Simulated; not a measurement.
Calculation for LaAs: DFT, PBE, all-electron LAPW, scalar-relativistic. This run: one bond, the shortest of the undistorted cell, set to 1.784 Å.

The cell is entry 1527913 of the Crystallography Open Database, unrelaxed.

Command: `dft run input.yaml --threads 1 --pin off --max-ram 2048MiB --backend cpu --events-out ev --progress --plain --runs-dir out` It took 2.1 min on 1 thread of Intel(R) Xeon(R) 6975P-C (Granite Rapids), with other jobs on the host, peak memory 0.98 GiB.

```yaml
crystal:
  lattice:
    - [0.0, 3.0755, 3.0755]
    - [3.0755, 0.0, 3.0755]
    - [3.0755, 3.0755, 0.0]
  atoms:
    - { symbol: La, position: [0.395, 0.395, 0.605] }
    - { symbol: As, position: [0.105, 0.105, -0.105] }
kpoints:
  mp_grid: { grid: [9, 9, 9] }
scf:
  occupations: { method: fermi_dirac, width: 0.05 }
hamiltonian:
  xc: pbe
  pseudopotentials: { kind: all_electron, lapw: { basis_error: 0.001 } }
output:
  forces: true
  stress: true
  eigenvalues: true
  populations: true
```

Output:

```
La: projections on atomic orbitals take those of the free atom 1s2 2s2 2p6 3s2 3p6 3d10 4s2 4p6 4d10 4f0 5s2 5p6 5d1 6s2, of charge +0.00 (hamiltonian.pseudopotentials.projection_atoms)
As: projections on atomic orbitals take those of the free atom 1s2 2s2 2p6 3s2 3p6 3d10 4s2 4p3, of charge +0.00 (hamiltonian.pseudopotentials.projection_atoms)
LAPW: plane waves up to 13.600 Å⁻¹, error target 1.0e-3 eV per atom; small_component_spin mean_spin; As in spheres of 0.876 Å, 23 of its electrons in bands, Dirac shells []; La in spheres of 0.907 Å, 39 of its electrons in bands, Dirac shells [] (how accurate: hamiltonian.pseudopotentials.lapw.basis_error, Limitations)
Engine: dft
Pseudopotentials: kind: all_electron
Pseudopotential: La, LAPW, valence charge 39, lapw/all_electron/scalar/gaussian/La, Koelling and Harmon's equation, gaussian nucleus
Pseudopotential: As, LAPW, valence charge 23, lapw/all_electron/scalar/gaussian/As, Koelling and Harmon's equation, gaussian nucleus
Functional definition: PBE
  parameter kappa = 0.804
  parameter beta = 0.06672455060314922
  exchange = pbe_x(kappa = kappa, mu = beta*pi^2/3)
  correlation = pbe_c(beta = beta)
Crystal: 2 atoms, lattice volume = 58.180 Å³
Basis set: ecut = 704.6484582855076 eV, 2445 PW (Γ), exchange–correlation at level 2
Bands: 38, of which v1, the nominal top of the filled ones, is band 31 counted from 1 (30 counted from 0)
Symmetry: 8 space group operations
Space group: I4mm (ITA 107), of the structure as read, at distance tolerance 3.9e-5 Å
k-points: 75 of 729 (time reversal used)
Non-local potential: La, projectors of the file, none
Non-local potential: As, projectors of the file, none
Initial density: superposition of atomic densities (chi_scale 0.1, normalization cell, long waves kept (reshape's long-wave potential 0.00 eV rms))
Initial wavefunctions: plane waves of lowest kinetic energy (no species holds an atomic orbital)
Functional: x = pbe(κ = 0.804, μ = 0.2195149727645171), c = pbe(β = 0.06672455060314922)
iter 1 solved again at ethr=1.73e-2 eV; its pass at ethr=1.00e-1 eV (dr2=1.08e1 eV) is discarded
SCF iter   1: F=—  HF=-292624.439359 eV  |F-HF|=—  |Δ(HF+E_count)|=         —  Δρ=1.02e-1  dr2=1.08e1  ethr=1.73e-2  ⟨swp⟩=2.0  Hψ=18191  notcnv=0
preconditioner: auto → none  [insulator: Δε(μ)=0.234 eV  Ē_g=9.892 eV  σ=0.050 eV  W_gap=0.78  n_scr=14 (ndim 8)  ℏωp=16.9 eV  f_vac=0.002  D(μ)=0.07/eV (n_scr^D=0)  ε∞_Penn≈3.9]
SCF iter   2: F=—  HF=-292623.922313 eV  |F-HF|=—  |Δ(HF+E_count)|=   5.17e-1  Δρ=6.98e-2  dr2=5.28e0  ethr=1.73e-2  ⟨swp⟩=4.1  Hψ=8943  notcnv=0  defer=2
iter 3 solved again at ethr=3.62e-4 eV; its pass at ethr=8.52e-3 eV (dr2=2.24e-1 eV) is discarded
SCF iter   3: F=—  HF=-292621.751000 eV  |F-HF|=—  |Δ(HF+E_count)|=    2.17e0  Δρ=1.87e-2  dr2=2.24e-1  ethr=3.62e-4  ⟨swp⟩=2.1  Hψ=14988  notcnv=0  defer=3
SCF iter   4: F=—  HF=-292621.779710 eV  |F-HF|=—  |Δ(HF+E_count)|=         —  Δρ=1.95e-2  dr2=3.19e-1  ethr=3.61e-4  ⟨swp⟩=3.0  Hψ=9677  notcnv=0
the basis was enlarged: its passes take 874.6 KiB over the memory plan, 1 of 1 planned eigensolver slots
SCF iter   5: F=—  HF=-292621.647589 eV  |F-HF|=—  |Δ(HF+E_count)|=   1.32e-1  Δρ=2.57e-3  dr2=5.58e-3  ethr=3.61e-4  ⟨swp⟩=3.0  Hψ=9106  notcnv=0
SCF iter   6: F=—  HF=-292621.645909 eV  |F-HF|=—  |Δ(HF+E_count)|=   1.68e-3  Δρ=6.81e-4  dr2=4.36e-4  ethr=8.99e-6  ⟨swp⟩=2.2  Hψ=8059  notcnv=0
SCF iter   7: F=—  HF=-292621.645691 eV  |F-HF|=—  |Δ(HF+E_count)|=   2.18e-4  Δρ=1.78e-4  dr2=2.71e-5  ethr=7.03e-7  ⟨swp⟩=3.0  Hψ=8563  notcnv=0
SCF iter   8: F=—  HF=-292621.645684 eV  |F-HF|=—  |Δ(HF+E_count)|=   6.54e-6  Δρ=3.99e-5  dr2=1.12e-6  ethr=4.38e-8  ⟨swp⟩=3.0  Hψ=8454  notcnv=0
SCF iter   9: F=—  HF=-292621.645684 eV  |F-HF|=—  |Δ(HF+E_count)|=   1.17e-7  Δρ=1.90e-5  dr2=3.40e-7  ethr=1.81e-9  ⟨swp⟩=3.0  Hψ=8130  notcnv=0
SCF iter  10: F=-292621.645684 eV  HF=-292621.645684 eV  |F-HF|=1.40e-9  |Δ(HF+E_count)|=   1.13e-7  Δρ=2.54e-6  dr2=3.22e-9  ethr=5.49e-10  ⟨swp⟩=3.0  Hψ=8369  notcnv=0
SCF 1 converged in 10 iterations: F = -292621.645684 eV  dr2 = 3.22e-9
SCF converged after 10 iterations
Free energy (F): -292621.645684 eV
Harris-Foulkes:  -292621.645684 eV  (|F-HF|=1.40e-9)
Internal energy: -292621.638745 eV  (E = F + TS)
E sigma→0 (E₀):  -292621.642215 eV
Entropy (-TS):   -0.006939 eV (-3.470 meV/atom)
Fermi energy:    12.860417 eV
--- Per-component energies (eV) ---
  E_band       = -11664.395856
  E_kinetic    = 309789.964056
  E_xc         = -7844.117749
  E_electrostatic = -594567.485051  (all electrons and nuclei)
  E_smearing   = -0.006939  (= −TS)
  E_closure    = 0.000000  (closes the sum)
  E_atoms      = -292622.615334  (free atoms, spherical and without spin; not in F)
  Σ components = -292621.645684   (vs F -292621.645684, Δ=0.00e0)
  Basis errors (estimates in eV, not in F): energy 5.8e-4 per atom: plane waves 5.3e-4 (3.3e-4 summed), levels above the bands 7.1e-27, relativity 1.4e-7, radial functions 5.5e-5, core shells 1.2e-6; eigenvalues (radial functions only) 1.2e-6; not estimated: angular momenta, meshes, grids; target (lapw.basis_error) 1.0e-3; muffin-tin radii As 0.876 Å, La 0.907 Å
--- Forces (eV/Å), atoms counted from 1 ---
  atom   1  La     0.00000000     0.00000000    45.17504511
  atom   2  As    -0.00000000    -0.00000000   -45.17508545
  max |Σ_I F_I| component: 4.03e-5 eV/Å
--- Stress (GPa, compression-positive) ---
       -1.818679       0.000000       0.000000
        0.000000      -1.818679       0.000000
        0.000000       0.000000     217.935802
  P = ⅓ Tr σ = 71.4328 GPa (714.328 kbar)
--- Band table (eV; the first three rows and the last of 75) ---
  k-point 0: bands = ["-799.2135", "-799.2132", "-799.1043", "-799.1043", "-799.0479", "-245.1011", "-178.7819", "-178.7819", "-178.6658", "-173.2215", "-116.9512", "-116.4506", "-116.4506", "-82.8715", "-82.8691", "-82.8595", "-82.8532", "-82.8532", "-24.9096", "-23.9560", "-23.9560", "-23.4532", "-23.4492", "-19.8380", "-6.0934", "-3.3431", "-3.3431", "3.4693", "9.1373", "9.1373", "12.0267", "14.1459", "14.7907", "14.8163", "14.8718", "15.3741", "15.3741", "15.7950"]
  k-point 1: bands = ["-799.2135", "-799.2132", "-799.1043", "-799.1043", "-799.0479", "-245.1011", "-178.7819", "-178.7819", "-178.6658", "-173.2215", "-116.9512", "-116.4506", "-116.4506", "-82.8715", "-82.8691", "-82.8595", "-82.8532", "-82.8532", "-24.9097", "-23.9559", "-23.9559", "-23.4532", "-23.4492", "-19.8319", "-6.1281", "-3.3903", "-3.3564", "3.6057", "9.0932", "9.2112", "11.9355", "14.0123", "14.6296", "14.8324", "15.0392", "15.3841", "15.5300", "15.6846"]
  k-point 2: bands = ["-799.2135", "-799.2132", "-799.1043", "-799.1043", "-799.0479", "-245.1011", "-178.7819", "-178.7819", "-178.6658", "-173.2215", "-116.9512", "-116.4506", "-116.4506", "-82.8715", "-82.8691", "-82.8595", "-82.8532", "-82.8532", "-24.9099", "-23.9557", "-23.9556", "-23.4532", "-23.4491", "-19.8163", "-6.2168", "-3.5001", "-3.3900", "3.9380", "8.9862", "9.3882", "11.8161", "13.8491", "14.3866", "14.7342", "15.3273", "15.4759", "15.5948", "15.7249"]
  k-point 74: bands = ["-799.2135", "-799.2132", "-799.1043", "-799.1043", "-799.0479", "-245.1011", "-178.7819", "-178.7819", "-178.6658", "-173.2215", "-116.9512", "-116.4506", "-116.4506", "-82.8715", "-82.8691", "-82.8596", "-82.8532", "-82.8532", "-24.9124", "-23.9543", "-23.9543", "-23.4529", "-23.4494", "-19.7533", "-6.6470", "-3.6376", "-3.6064", "4.6038", "10.7064", "10.9215", "12.0538", "12.4668", "14.2281", "15.0688", "15.2902", "15.3350", "15.7034", "16.1877"]
--- Löwdin populations: 2 sites ---
  site symbol       q [e]
     0     La     57.4033
     1     As     32.4891
  spilling = 0.001195 (of n_electrons = 90.000000)
```

populations.tsv:

```
# site	symbol	l	j	q
# orbitals = lowdin
# n_electrons = 90.000000
# spilling = 0.001195
# projection_atom_La: 1s2 2s2 2p6 3s2 3p6 3d10 4s2 4p6 4d10 4f0 5s2 5p6 5d1 6s2
# projection_atom_As: 1s2 2s2 2p6 3s2 3p6 3d10 4s2 4p3
0	La	0_1S	-	1.999997
0	La	0_2S	-	1.999887
0	La	0_3S	-	1.998432
0	La	0_4S	-	1.983372
0	La	0_5S	-	1.813349
0	La	0_6S	-	0.486730
0	La	1_2P	-	5.999999
0	La	1_3P	-	5.999929
0	La	1_4P	-	5.995672
0	La	1_5P	-	5.719548
0	La	2_3D	-	9.999997
0	La	2_4D	-	9.998507
0	La	2_5D	-	2.939095
0	La	3_4F	-	0.468763
1	As	0_1S	-	1.999963
1	As	0_2S	-	1.998243
1	As	0_3S	-	1.965572
1	As	0_4S	-	1.439392
1	As	1_2P	-	5.999963
1	As	1_3P	-	5.989875
1	As	1_4P	-	3.117292
1	As	2_3D	-	9.978829
```

Spin–orbit coupling is left out, which matters for the heavy atoms.
